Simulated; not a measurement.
The system is SnS2 (Berndtite-2T).

```
Sn S
1.0
     3.63900    0.00000    0.00000
    -1.81950    3.15147    0.00000
     0.00000    0.00000    5.86800
Sn S
1 2
Direct
  0.00000 0.00000 0.00000
  0.66667 0.33333 0.75000
  0.33333 0.66667 0.25000
```

| Quantity | Value |
| --- | --- |
| Program | unnamed code |
| Task | single point |
| Functional | PBE |
| Potentials or basis | built-in PAW |
| Cutoff | 420 eV (not typed: the program's choice for these potentials) |
| k mesh | 8 × 8 × 5 |
| Occupations | fermi-dirac, width 0.05 eV |
| Spin | no spin polarisation |

On this cell: pressure 4.3 GPa; largest force 0.248 eV/Å; band gap on the k mesh 1.46 eV, indirect (least direct gap 1.95 eV).

The same run follows on a disturbed copy (atoms moved at random, drawn with an rms of 0.05 Å):

```
Sn S
1.0
     3.63900    0.00000    0.00000
    -1.81950    3.15147    0.00000
     0.00000    0.00000    5.86800
Sn S
1 2
Direct
  0.99016 0.98852 0.00451
  0.66031 0.33255 0.74897
  0.33613 0.66775 0.24460
```

Question: What does the disturbed cell give?

Answer: The energy moves by +11.3 meV/atom; pressure 5.0 GPa; largest force 0.886 eV/Å; band gap on the k mesh 1.45 eV, indirect (least direct gap 1.94 eV).

Forces on the atoms (eV/Å):
```
Sn   0.094  0.271 -0.838
S    0.046 -0.104 -0.001
S   -0.139 -0.168  0.839
```

Stress tensor (GPa, compression positive):
```
 5.17  0.12 -0.55
 0.12  4.92 -0.18
-0.55 -0.18  5.00
```

Caveats: odd divisions of the mesh miss points on the zone boundary, where band edges often lie, so the gap on the mesh can be too wide; spin-orbit coupling is left out, which moves the levels of the heavy elements; this functional lacks dispersion, which binds the layers, so the pressure and a relaxed spacing across them are unreliable (some runs).

A k mesh can miss the band edges.

Timing: of two timed runs behind this (PBE single point; inputs of 3 atoms), the shorter took 2.5 s of wall time and the longer 17 s, on one thread of Intel Xeon at 2.3 GHz. Launch command: `dft run input.yaml --threads 1 --pin off --max-ram 3584MiB --backend cpu --events-out ev --progress --plain --runs-dir out`. The hosts were shared with other jobs. The program was a development build.
